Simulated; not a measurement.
Computed with an electronic-structure code, not measured. Plane-wave DFT: an element X is put into a periodic supercell of the crystal below and the atoms relax. X is one of the candidates, and is told by the neutral defect's formation energy over the elements (uncorrected), its moments where the run had spin, and its relaxed neighbours, eight at most.

```
cell
1.0
     0.0000    2.7192    2.7192
     2.7192    0.0000    2.7192
     2.7192    2.7192    0.0000
Ga P
1 1
Direct
  0.0000 0.0000 0.0000
  0.2500 0.2500 0.2500
```

host atoms in supercell: 32
functional: PBEsol
wave cutoff: 420 eV
k mesh: 2, 2, 2
k shift: 0.5, 0.5, 0.5 mesh steps
gaussian smearing: 0.02 eV
start displacement: 0 angstrom
electrons started on: no chosen atoms
candidate elements: Sc, Y, Ba, Gd, Yb, Lu
found formation energy: -0.111 eV
found largest move from host sites: 0.215 angstrom

```
supercell vector  supercell times a (host cell vectors)  supercell times b (host cell vectors)  supercell times c (host cell vectors)
               A                                     -1                                      3                                     -1
               B                                      3                                     -1                                     -1
               C                                     -1                                     -1                                     -1
```

| change element | change kind | change place a (host cell vectors) | change place b (host cell vectors) | change place c (host cell vectors) |
| --- | --- | --- | --- | --- |
| X | on Ga | 0 | 0 | -1 |

```json
{"found neighbour element": "P", "found neighbour distance (angstrom)": "2.57"}
{"found neighbour element": "P", "found neighbour distance (angstrom)": "2.57"}
{"found neighbour element": "P", "found neighbour distance (angstrom)": "2.57"}
{"found neighbour element": "P", "found neighbour distance (angstrom)": "2.57"}
```

Q: Which element is X?

A: Lu.

Caveats: the atoms kept the symmetry of the start, so a distorted state could lie lower; the supercell is small.

Timing: 4 timed runs behind this (inputs of 2 to 32 atoms) needed 1.5 to 35 s of wall time each, on 8 threads of Arm Neoverse V1. For example: PBEsol cell relaxation (2 atoms), 1.8 s; PBEsol single point (32 atoms), 5.2 s; PBEsol relaxation (32 atoms), 35 s. Launch command: `dft run input.yaml --threads 8 --pin off --max-ram 16384MiB --backend cpu --events-out ev --progress --plain --runs-dir out`. Each time covers all that its run computed. The machines were shared, and the program was a development build.
